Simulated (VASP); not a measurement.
WCl6: relaxation of cell and atoms with PBE+TS

The system is WCl6.

```
W Cl
1.0
     3.04400    1.75745    5.56000
    -3.04400    1.75745    5.56000
     0.00000   -3.51491    5.56000
W Cl
1 6
Direct
  0.00000 0.00000 0.00000
  0.37500 0.08000 0.78500
  0.78500 0.37500 0.08000
  0.08000 0.78500 0.37500
  0.62500 0.92000 0.21500
  0.21500 0.62500 0.92000
  0.92000 0.21500 0.62500
```

- Program: VASP 6.6.1
- Task: relaxation of cell and atoms
- Functional: PBE
- Dispersion: TS
- Potentials or basis: VASP PAW PBE potentials, release 64 (W_sv, Cl)
- Cutoff: 600 eV
- k mesh: 5 × 5 × 5
- Occupations: fermi-dirac, width 0.05 eV
- Spin: no spin polarisation
- Further INCAR settings: ALGO = Normal; EDIFF = 1e-07; IBRION = 2; EDIFFG = -0.01; NSW = 40; ISIF = 3

```json
{"Relaxed volume": "28.12 Å³/atom", "Relaxed cell": "a = 6.824 Å, b = 6.824 Å, c = 6.824 Å, α = 54.67°, β = 54.67°, γ = 54.67°", "Space group after relaxing (to 0.05 Å)": "R-3 (No. 148)", "Energy gained by relaxing": "54.6 meV/atom", "Ionic steps": "28", "Pressure after relaxing": "0.0 GPa", "Largest force after relaxing": "0.008 eV/Å", "Band gap on the k mesh": "1.72 eV, indirect (least direct gap 1.85 eV)", "Hirshfeld charges": "W +0.61; Cl -0.10 e", "Dispersion energy per atom": "-0.124 eV"}
```

Forces in eV/Å, atoms in the order of the input:
```
W    0.000  0.000  0.000
Cl  -0.005 -0.007  0.001
Cl   0.008 -0.001  0.001
Cl  -0.004  0.007  0.001
Cl   0.005  0.007 -0.001
Cl  -0.008  0.001 -0.001
Cl   0.004 -0.007 -0.001
```

Step by step:
```tsv
step	energy change (eV)	largest force (eV/Å)	pressure (GPa)	volume (Å³)
1	0.0000	1.5218	6.72	178.47
2	0.3639	1.8260	-6.79	207.53
3	-0.3360	0.2961	-0.21	189.30
4	-0.3365	0.2716	0.01	188.87
5	-0.3364	0.2624	0.12	188.66
6	-0.3577	0.1580	0.15	189.30
7	-0.3650	0.0519	0.20	190.07
8	-0.3652	0.0608	0.19	189.97
9	-0.3687	0.0738	0.07	191.03
10	-0.3756	0.1188	-0.28	194.20
11	-0.3736	0.2104	-0.91	200.62
12	-0.3773	0.1510	-0.52	196.67
13	-0.3787	0.1258	-0.44	196.85
14	-0.3813	0.0493	-0.20	197.38
15	-0.3799	0.1107	0.31	198.43
16	-0.3818	0.0169	0.01	197.80
17	-0.3818	0.0139	-0.01	197.78
18	-0.3818	0.0134	-0.01	197.78
19	-0.3819	0.0121	-0.02	197.79
20	-0.3821	0.0135	-0.03	197.80
21	-0.3820	0.0247	-0.07	197.83
22	-0.3821	0.0165	-0.05	197.81
23	-0.3822	0.0176	-0.02	197.70
24	-0.3822	0.0293	0.06	197.39
25	-0.3822	0.0275	0.06	197.36
26	-0.3824	0.0226	0.05	197.28
27	-0.3825	0.0125	0.03	197.13
28	-0.3825	0.0085	-0.02	196.81
```

Final structure:
```
W Cl
1.0
     3.13367    1.80923    5.78573
    -3.13367    1.80923    5.78573
     0.00000   -3.61845    5.78573
W Cl
1 6
Direct
  0.00000 0.00000 0.00000
  0.37522 0.08012 0.77482
  0.77482 0.37522 0.08012
  0.08012 0.77482 0.37522
  0.62478 0.91988 0.22518
  0.22518 0.62478 0.91988
  0.91988 0.22518 0.62478
```

Levels at points of the mesh, in eV from the valence-band top:
```
           k point  band 25  band 26  band 27  band 28  band 29  band 30  band 31  band 32
(0.00, 0.00, 0.00)    -0.21    -0.19    -0.19    -0.18     1.72     2.02     2.02     5.51
```

Run time: 52 min on 1 thread of Intel(R) Xeon(R) 6975P-C (Granite Rapids), on a shared host, peak memory 0.48 GiB.

Caveat: spin-orbit coupling is left out, which moves the levels of the heavy elements; an odd mesh through Γ misses points on the zone boundary, where band edges often lie; the volume moved by +10 % from the deposited cell, more than functionals usually miss.
